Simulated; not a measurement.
TiBrO: computed properties

All numbers below come from DFT PBE+U+D3(BJ), scalar-relativistic, plane waves, PAW.

Plane waves to 420 eV, a k mesh through Γ of 8×8×4 on the computed 6-atom cell and Gaussian smearing (0.02 eV); U_eff Ti 4.00 eV on the d shells (Löwdin-orthogonalised atomic orbitals); collinear spin from starting moments 0.78 0.78 0 0 0 0 μB.

The structure is relaxed at this level of theory with its symmetry kept. Whether it is the stable form of this composition wasn't checked.

Symmetry: Pmmn, No. 59, orthorhombic system. The conventional cell has a = 3.576 Å, b = 3.810 Å, c = 8.499 Å, α = 90.00°, β = 90.00°, γ = 90.00°. Ti (site symmetry mm2) has 4 O at 1.98 to 2.24 Å as nearest neighbours. Br (site symmetry mm2) is surrounded by 2 Ti at 2.59 Å. O (site symmetry mm2) is surrounded by 4 Ti at 1.98 to 2.24 Å.

```
Volume per atom                                                                                                                             : 19.30 Å³
Kohn–Sham band gap                                                                                                                          : 2.25 eV, indirect from (0.229, 0.177, 0.000) to Γ
Löwdin character of the top 1 eV of the valence band                                                                                        : Br 4p 47 %, Ti 3d 42 %, O 2p 9 %
Löwdin character of the lowest 1 eV of the conduction band                                                                                  : Ti 3d 90 %
Electron masses at the edge by Cartesian direction of the standard setting (m_e; degenerate bands sorted by energy; no spin-orbit coupling) : x: 3.1; y: 0.68; z: over 30
Hole masses at the edge by Cartesian direction of the standard setting (m_e; degenerate bands sorted by energy; no spin-orbit coupling)     : x: 1.2; y: 2.2; z: 6.0
Bader charges (e)                                                                                                                           : Ti (2 in the cell) 1.97, Br (2 in the cell) -0.62, O (2 in the cell) -1.35
Total moment                                                                                                                                : 2.00 μB per cell
Site moments (μB; atoms counted from 1 over the whole cell)                                                                                 : Ti (atom 1) 0.71, Ti (atom 2) 0.71
```

The state reached may not be the lowest one.

Only this magnetic start was tried.

Cost: 11 runs of about 50 core-minutes in all, on Arm Neoverse V2 (shared hosts).